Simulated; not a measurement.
## Mo2N: field gradients at two levels of theory

Cell: a COD entry, its atoms then relaxed with PBE in this cell.

Space group I4_1/amd:1 (No. 141); a = 4.2000, c = 8.0000 Å.

```csv
site,Wyckoff,site symmetry,x,y,z
Mo,8e,2mm.,0.0000,0.0000,0.2610
N,4a,-4m2,0.0000,0.0000,0.0000
```

One atom of each set is listed; the run and its k-mesh use a cell of 6 atoms with edges of 4.98, 4.98, 4.98 Å.

First run. Level of theory: DFT, PBE, plane waves and PAW, scalar-relativistic, 420 eV cutoff, Γ-centred 16×16×16 k-points, Fermi–Dirac smearing 0.05 eV.

```json
{"site": "Mo", "V_zz (10²¹ V/m²)": "-4.57", "η": "0.38"}
{"site": "N", "V_zz (10²¹ V/m²)": "1.34", "η": "0.00"}
```

Second run. The same atoms and settings, except that the functional is LDA.

(1) Given the first result, estimate the second.

Results:

(1) 

| site | V_zz | η | change of V_zz |
| --- | --- | --- | --- |
| Mo | -4.70 | 0.35 | -0.13 |
| N | 1.33 | 0.00 | -0.01 |

The largest change of V_zz is on Mo, from -4.57 to -4.70. In per cent, |V_zz| changes by +3 on Mo (all sites that start above 2).

With no gap above 0.1 eV, as in a metal, the gradients can converge slowly in k. Without spin–orbit coupling (the program notes it for Mo) the gradients can shift by some per cent, and by up to a factor of two, as the program warns.
For the first run: At this cell the PBE pressure is 9 GPa, so with PBE the cell would grow if it were relaxed.
For the second run: At this cell the LDA pressure is -5 GPa, so with LDA the cell would shrink if it were relaxed.

Time and hardware: of two timed runs behind this (inputs of 6 atoms), the shorter took 44 s of wall time and the longer 1.9 min, on one thread of Intel Xeon 6975P-C (Granite Rapids). Launch command: `dft run input.yaml --threads 1 --pin off --max-ram 3072MiB --backend cpu --events-out ev --progress --plain --runs-dir out`. The hosts were shared with other jobs. The program was a development build.
